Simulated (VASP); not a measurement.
Wanted: the native input for a VASP 6.6.1 run.

```yaml
Task: QSGW quasiparticle levels
Functional: PBEsol
Potentials_or_basis: VASP PAW PBE potentials, release 64 (Sn_d_GW, S_GW)
Cutoff: 500 eV
k_mesh: 3 × 3 × 3
Occupations: gaussian, width 0.01 eV
Spin: no spin polarisation
Cutoff_of_the_response_function: 150
Frequency_points: 48
Empty_bands: 290
GW_scheme: QSGW
GW_iterations: 4
Further_INCAR_settings: ALGO = QPGW; EDIFF = 1e-08; NBANDS = 300
```

The system is SnS.

```
Sn S
1.0
     0.00000    3.26514    3.26514
     3.26514    0.00000    3.26514
     3.26514    3.26514    0.00000
Sn S
1 1
Cartesian
  0.0000 0.0000 0.0000
  1.6326 1.6326 1.6326
```

Measurements of this composition are mostly on another form, of space group No. 62.

One way to write it, as run:

POSCAR

```
SnS
1.0
    0.0000000000      3.2651420000      3.2651420000
    3.2651420000      0.0000000000      3.2651420000
    3.2651420000      3.2651420000      0.0000000000
Sn S
1 1
Direct
    0.0000000000      0.0000000000      0.0000000000
    0.2500000000      0.2500000000      0.2500000000
```

INCAR.step1

```
PREC = Accurate
ENCUT = 500
EDIFF = 1E-8
ISMEAR = 0
SIGMA = 0.01
LREAL = False
LASPH = True
NELM = 80
ALGO = Normal
LWAVE = True
LCHARG = False
GGA = PS
```

INCAR.step2

```
PREC = Accurate
ENCUT = 500
EDIFF = 1E-8
ISMEAR = 0
SIGMA = 0.01
LREAL = False
LASPH = True
NELM = 1
ALGO = Exact
LWAVE = True
LCHARG = False
GGA = PS
NBANDS = 300
LOPTICS = True
ISTART = 1
```

INCAR.step3

```
PREC = Accurate
ENCUT = 500
EDIFF = 1E-8
ISMEAR = 0
SIGMA = 0.01
LREAL = False
LASPH = True
ALGO = QPGW
LWAVE = False
LCHARG = False
GGA = PS
NELMGW = 4
NBANDS = 300
ENCUTGW = 150
NOMEGA = 48
PRECFOCK = Fast
ISTART = 1
NBANDSGW = 22
```

KPOINTS

```
Automatic mesh
0
Gamma
  3 3 3
```

Potentials or basis: VASP PAW PBE potentials, release 64 (Sn_d_GW, S_GW).

Run with:

```bash
$ cat potpaw_PBE.64/Sn_d_GW/POTCAR potpaw_PBE.64/S_GW/POTCAR > POTCAR
$ cp INCAR.step1 INCAR
$ mpirun -np 1 vasp_std > vasp.out
$ cp INCAR.step2 INCAR
$ mpirun -np 1 vasp_std > vasp.out
$ cp INCAR.step3 INCAR
$ mpirun -np 1 vasp_std > vasp.out
```

Results of the run:

| Item | Value |
| --- | --- |
| Band gap on the k mesh, mean-field level | 0.89 eV, indirect (least direct gap 1.09 eV) |
| Quasiparticle gap | 1.64 eV |
| Least direct quasiparticle gap | 1.91 eV |

Caveat: the k mesh is coarse (spacing up to 0.56 Å⁻¹), so the values aren't converged; bands, screening cutoff and mesh are small and nothing is extrapolated, so the quasiparticle values aren't converged; spin-orbit coupling is left out, which moves the levels of the heavy elements; an odd mesh through Γ misses points on the zone boundary, where band edges often lie.

Run time: 34 min on 1 thread of Intel(R) Xeon(R) Platinum 8375C CPU @ 2.90GHz (Ice Lake) (shared host), peak memory 1 GiB.
